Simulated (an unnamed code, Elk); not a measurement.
**Do two all-electron codes agree on Yb?**

```xyz
1
Lattice="0.0000 2.7431 2.7431 2.7431 0.0000 2.7431 2.7431 2.7431 0.0000" Properties=species:S:1:pos:R:3 pbc="T T T"
Yb    0.0000    0.0000    0.0000
```

The cell is COD entry 9010997, as deposited and not checked against the literature; nothing was relaxed.

Where the f shell is localised, expect the real compound to differ from this run without U.

Spin–orbit coupling is left out, though it moves levels of the heavy atoms by tenths of an eV or more.

All numbers are computed: DFT, PBE, all-electron LAPW, scalar-relativistic (unnamed code); DFT, PBE, all-electron APW+lo, Dirac cores, scalar-relativistic bands (Elk 11.2.3 with local patches).

For LAPW: a Γ-centred 12×12×12 k mesh, Fermi–Dirac smearing of 0.05 eV, basis error target 0.25 meV/atom, no spin polarisation. Elk uses a Γ-centred 10×10×10 k mesh, Fermi–Dirac smearing of 0.0816 eV, R·Kmax = 8 on the mean sphere radius, lmax = 10.

Levels are in eV from the Fermi level of each run, named by the unnamed code's filling and matched by band index.

Problem. Give the gap or its absence and band levels at some symmetry points as each program finds them.

Solution. Gap: none at this level of theory (metallic, semimetallic, or a small gap that the functional closes).
| quantity | unnamed code | Elk | difference |
| --- | --- | --- | --- |
| third level below zero at U (0.625, 0.250, 0.625) | -0.328 | -0.421 | -0.093 |
| highest filled level at U (0.625, 0.250, 0.625) | -0.111 | -0.155 | -0.044 |
| lowest empty level at U (0.625, 0.250, 0.625) | 0.152 | 0.118 | -0.034 |
| third level below zero at K (0.375, 0.375, 0.750) | -0.328 | -0.421 | -0.093 |
| highest filled level at K (0.375, 0.375, 0.750) | -0.111 | -0.155 | -0.044 |
| lowest empty level at K (0.375, 0.375, 0.750) | 0.152 | 0.118 | -0.034 |
| third level below zero at W (0.500, 0.250, 0.750) | -0.359 | -0.451 | -0.092 |
| highest filled level at W (0.500, 0.250, 0.750) | -0.332 | -0.424 | -0.092 |
| lowest empty level at W (0.500, 0.250, 0.750) | 0.079 | 0.047 | -0.032 |
| third empty level at W (0.500, 0.250, 0.750) | 0.722 | 0.691 | -0.031 |

Problem. How closely do the listed levels (all under 8 eV) agree, and where least?

Solution. On average within 59 meV; the largest difference is 93 meV, for the third level below zero at U (0.625, 0.250, 0.625). Mesh, smearing or basis can differ between the runs, so the differences give a measure of numerical error and don't rank the programs.

Wall time of the runs: unnamed code, 52 s on one thread of Intel Xeon Platinum 8259CL (Skylake/Cascade Lake). The hosts were shared, so the times are rough. The unnamed code was a development build.
